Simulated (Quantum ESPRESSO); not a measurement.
Runs of Quantum ESPRESSO 7.5 on LiHg. The structure is cubic, space group Pm-3m (No. 221). Conventional cell: a = 3.287 Å, b = 3.287 Å, c = 3.287 Å, α = 90.00°, β = 90.00°, γ = 90.00°. Around Hg (site symmetry m-3m) lie 8 Li at 2.85 Å. Li (site symmetry m-3m) is surrounded by 8 Hg at 2.85 Å. 

```csv
task,level,potentials or basis,spin,cutoff (eV),form of the LDA correlation,gap on the mesh (eV),pressure (GPa),V0 of scaled cells (Å³/atom),B0 (GPa)
band structure,LDA,PseudoDojo 0.4 FR PBE standard,"SOC, no magnetisation",1007,PZ81,none,-3.5,-,-
band structure,LDA,PseudoDojo 0.4.1 SR LDA stringent,off,1306,PW92,none,-2.9,-,-
equation of state,PBEsol,PseudoDojo 0.4.1 SR PBEsol standard,off,1007,-,-,-,(a),35
equation of state,PBE,PseudoDojo 0.4 FR PBE standard,"SOC, no magnetisation",1007,-,-,-,18.44,29
band structure,AM05,PseudoDojo 0.4.1 SR PBE standard,off,1007,-,none,(b),-,-
```

Alike in all rows: cell as given; k mesh 8 × 8 × 8; smearing fermi-dirac 0.05 eV.

Estimate the missing entries.

(a) 17.40; (b) -0.1.

Caveats: the potentials were made for another functional, which shifts forces and pressure (some runs); spin-orbit coupling is left out, which moves the levels of the heavy elements (some runs).

A k mesh can miss the band edges, and rows without SOC leave out spin-orbit coupling on Hg.

A gap of «none» marks a metal or a gap under the smearing width.

Wall time of the runs with 2 atoms in the input: AM05 band structure, 31 s; LDA band structure, 41 s; LDA band structure with spin-orbit coupling, 2.4 min; PBEsol equation of state, 2.4 min; PBE equation of state with spin-orbit coupling, 8.7 min. They ran on one thread of Arm Neoverse V1 or Arm Neoverse V2. Each time covers all that its run computed. The hosts were shared with other jobs, which can slow a run.
